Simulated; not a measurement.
## YTe: pressure against volume scale

All results are calculated. Periodic Kohn-Sham DFT of a crystal at fixed atoms, scaled to volume_scale times the given cell; pressure positive in compression, energy less spherical unpolarised free atoms, largest_vzz the field gradient of largest size among the nuclei.

The cell before it is scaled or strained (space group Fm-3m, No. 225):
```
cell vectors (Å)
   0.0000     3.0803     3.0803
   3.0803     0.0000     3.0803
   3.0803     3.0803     0.0000
atoms (fractions of the cell vectors)
Y   0.00000  0.00000  0.00000
Te  0.50000  0.50000  0.50000
```

Settings of every row: method frozen-core PAW; functional PBEsol; relativity scalar; k mesh 9x9x9; filling fermi-dirac; smearing width 0.08 eV; wave cutoff 420 eV; paw set soft_2.

Atom start moment: 0 on all atoms.

Limits: PAW files made with PBE; no spin-orbit coupling on heavy atoms; the cell comes from a prototype or a list of computed structures and needn't be the stable phase.

```
row  volume scale  V (Å³/atom)  pressure (GPa)
  1        0.9405       27.488           1.579
  2          0.97        28.35          -0.604
  3             1       29.228               ?
  4          1.03       30.103          -4.074
  5          1.06        30.98          -5.416
```

Question: what pressure should row 3 give?

Worked fit of pressure. Take u = (V_r/V)^(2/3) − 1 with V_r = 29.227 Å³ an atom, which is twice the finite (Eulerian) strain; such expansions in the strain, on which the Birch-Murnaghan equation of state is built, carry the rest volume and the bulk modulus. The shown rows have u = 0.04174, 0.02052, -0.0195, -0.03809. Least squares give pressure = −2.4862 + 86.638 × u + 256.64 × u² GPa; a straight line predicts inner rows, each left out in turn, worse (root mean square 0.24 against 0.0098 GPa). The rows lie off it by 0.002, -0.004, 0.004, -0.002. The pressure vanishes at u = 0.0266, or V = 28.1 Å³ an atom, and there the bulk modulus at fixed shape and fractions is B = −V dP/dV = (2/3)(1 + u) dP/du = 68.6 GPa. The withheld row has u = -2e-05, so the fit gives −2.4862 + 86.638 × (-2e-05) + 256.64 × (-2e-05)² = -2.488 GPa.

The calculation gave -2.484 GPa. The fit lies 0.004 GPa (0.057 % of the column's range) below it; its largest miss of a shown row is 0.004 GPa.

Time and hardware: 5 timed runs behind this (inputs of 2 atoms) needed 3 to 11 s of wall time each (median 3.4 s), on one thread of Intel Xeon 6975P-C (Granite Rapids). Launch command: `dft run input.yaml --threads 1 --pin off --max-ram 2048MiB --backend cpu --events-out ev --progress --plain --runs-dir out`. The hosts were shared with other jobs. The program was a development build.
